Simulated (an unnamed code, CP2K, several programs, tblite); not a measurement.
Energy against volume for an 8-atom cell of Rb3As started from a crystallographic database, at fixed shape and fractional coordinates, computed by several methods (PBE and r2SCAN, where shown, with plane waves in the unnamed code); the cell shown is that of r2SCAN. With free coordinates or axes held, a curve is too stiff, and on another method's shape its minimum isn't the method's own volume. The symmetry is P6_3/mmc (No. 194, hexagonal); a = 6.082 Å, c = 10.740 Å in the conventional setting, 43.00 Å³ an atom. Spin-unpolarised throughout; all numbers are computed. Energies count from each curve's lowest point; fits are third-order Birch-Murnaghan.

```cif
data_structure
_symmetry_space_group_name_H-M 'P6_3/mmc'
_symmetry_Int_Tables_number 194
_cell_length_a 6.0819
_cell_length_b 6.0819
_cell_length_c 10.7397
_cell_angle_alpha 90.000
_cell_angle_beta 90.000
_cell_angle_gamma 120.000
_cell_volume 344.03
loop_
_atom_site_label
_atom_site_type_symbol
_atom_site_symmetry_multiplicity
_atom_site_Wyckoff_symbol
_atom_site_fract_x
_atom_site_fract_y
_atom_site_fract_z
_atom_site_occupancy
Rb1 Rb 2 b 0.00000 0.00000 0.25000 1
Rb2 Rb 4 f 0.33333 0.66667 0.58106 1
As1 As 2 c 0.33333 0.66667 0.25000 1
```

PBE, on the shape of its own relaxed cell:

| V (Å³/atom) | E (meV/atom) |
| --- | --- |
| 42.260 | 5.99 |
| 43.608 | 1.40 |
| 44.957 | 0.00 |
| 46.306 | 1.31 |
| 47.654 | 4.95 |

V₀ = 44.94 Å³ an atom and B₀ = 11 GPa.

PBE/SZV (CP2K), on the shape of the cell shown:
```tsv
V (Å³/atom)	E (meV/atom)
37.843	237.10
40.424	141.89
43.004	75.18
45.584	29.65
48.164	0.00
```
The lowest point is an end point, so the minimum isn't bracketed.

light PBE (260 eV, its own mesh), on the shape of the cell shown:
```
V (Å³/atom)  E (meV/atom)
     39.563         26.25
     41.284         10.54
     43.004          4.30
     44.724          0.00
     46.444          4.03
     48.164          8.55
```
The points scatter about a smooth fit, as a low cutoff and a light mesh can make them, so no fit is quoted.

GFN2-xTB (tblite), on the shape of the cell shown, as a cluster of 32 atoms at the zone centre:
```csv
V (Å³/atom),E (meV/atom)
37.843,571.64
40.424,366.05
43.004,212.59
45.584,94.04
48.164,0.00
```
The lowest point is an end point, so the minimum isn't bracketed.

PBE/DZVP (CP2K), on the shape of the cell shown:
```
V (Å³/atom)  E (meV/atom)
     37.843         51.59
     40.424         18.31
     43.004          2.70
     45.584          0.00
     48.164          6.82
```
V₀ = 44.92 Å³ an atom and B₀ = 11 GPa.

Wall time of the runs, where recorded: PBE single point in the unnamed code (11 runs, 8 atoms), 1.9 to 7.8 s each on 2 threads. They ran on Arm Neoverse V1. Each time covers all that its run computed. The hosts were shared, and the unnamed code was a development build.
